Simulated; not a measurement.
**HfO$_{2}$: from supercell energies to defect levels (F interstitial)**

Theory: DFT PBEsol, scalar-relativistic, plane waves, PAW. (420 eV cutoff, 2×2×2 k-mesh, Gaussian smearing of 0.01 eV, collinear spin in charge 0 alone)

Host crystal, relaxed:

```
Hf O
1.0
     4.83012    0.00000    0.00000
     0.00000    4.83012    0.00000
     0.00000    0.00000    3.20972
Hf O
2 4
Direct
  0.00000 0.00000 0.00000
  0.50000 0.50000 0.50000
  0.19497 0.80503 0.50000
  0.30503 0.30503 0.00000
  0.69497 0.69497 0.00000
  0.80503 0.19497 0.50000
```

The F interstitial was set at (0.050, 0.600, 0.062) of the host cell, in a supercell of 24 sites (300 Å³), relaxed at fixed cell in each charge q, from a start with the atoms near it displaced at random. In charges 0, -1 some atom moved by up to 0.7 Å, so the relaxed defect can differ in kind from the start: near the site, 1 O at 1.79 Å, 1 O at 1.86 Å, 1 O at 1.89 Å, 1 Hf at 1.96 Å became 1 O at 2.02 Å, 1 Hf at 2.21 Å, 1 Hf at 2.28 Å, 1 O at 2.33 Å, 1 O at 2.44 Å, 1 O at 2.45 Å, 1 Hf at 2.51 Å (charge 0); 2 O at 2.28 Å, 1 Hf at 2.29 Å, 1 Hf at 2.33 Å, 1 O at 2.33 Å, 1 O at 2.35 Å, 1 Hf at 2.43 Å, 1 Hf at 2.58 Å, 1 O at 2.82 Å (charge -1). The host's Kohn–Sham gap is 3.89 eV and its static dielectric constant 28.6 (mean). For each charge: the supercell's free energy over the neutral one with q electrons exchanged at the valence band top, F(q) − F(0) + qE_v; the image-charge term; and the term that aligns the potential far from the defect with the host's.

Spin-orbit coupling is left out, which matters for the bands and energies of heavy elements.

| q | F(q) − F(0) + qE_v (eV) | image charge (eV) | alignment (eV) |
| --- | --- | --- | --- |
| 0 | 0.000 | 0.000 | 0.000 |
| -1 | 0.471 | 0.109 | -0.413 |

Add the terms and find the levels between neighbouring charges, ε(q/q′) = [A(q′) − A(q)]/(q − q′), with and without the two corrections.

A(q): 0.000 eV for 0, 0.167 eV for -1.
```csv
level,corrected (eV over E_v),uncorrected (eV)
(0/-1),0.17,0.47
```

As a check, a point charge in a simple cubic cell of this volume has q²αe²/(2εL) = 0.107 q² eV (e² = 14.40 eV Å, α = 2.837, L = 6.69 Å); the shape of the real cell and the anisotropy of ε can change it somewhat. The term grows as q², so it pushes donor levels down and acceptor levels up. The program doubts the alignment for q = -1, so levels beside it are uncertain by about that term.

Which of these charges is lowest with the Fermi level at the valence band top, at mid-gap and at the conduction band bottom?

The line A(q) + qE_F that lies lowest gives the charge: 0 at E_F = 0.00 eV, -1 at E_F = 1.95 eV, -1 at E_F = 3.89 eV. Charges beyond those computed could lie lower near the band edges.

The neutral defect forms at 0.41 eV with atoms taken from and returned to the elements. What are the formation energies at those three Fermi levels, and what share of sites would hold the defect at 1200 K with E_F at mid-gap, if the host still stood at that temperature?

E_f = E_f(0) + A(q) + qE_F = 0.41, -1.37, -3.31 eV. With E_f this low the dilute formula fails: the defect would form in large numbers and pin the Fermi level, or these chemical potentials lie outside the host's range of stability. This is the F-rich limit; a poorer supply of F, or a competing compound of it, raises E_f. The small cell and the narrow Kohn–Sham gap leave errors of tenths of an eV or more.

This rutile-type form isn't the usual stable structure of the compound.

Cost: 6 of the runs behind this (inputs of 2 to 25 atoms) took 1.4 s to 3.5 min of wall time each (median 11 s), on 1 to 4 threads of AMD EPYC 9R45 (Zen 5) or virtual AMD Turin (Zen 5), where recorded. For example: PBEsol single point (24 atoms), 3.3 s on 4 threads; PBEsol relaxation (2 runs, 25 atoms), 39 s to 3.5 min each on 4 threads. Launch command of the longest: `dft run input.yaml --threads 4 --pin off --max-ram 10240MiB --backend cpu --events-out ev --progress --plain --runs-dir out`. This isn't a like-for-like benchmark. Some machines were shared with other jobs. The program was a development build.
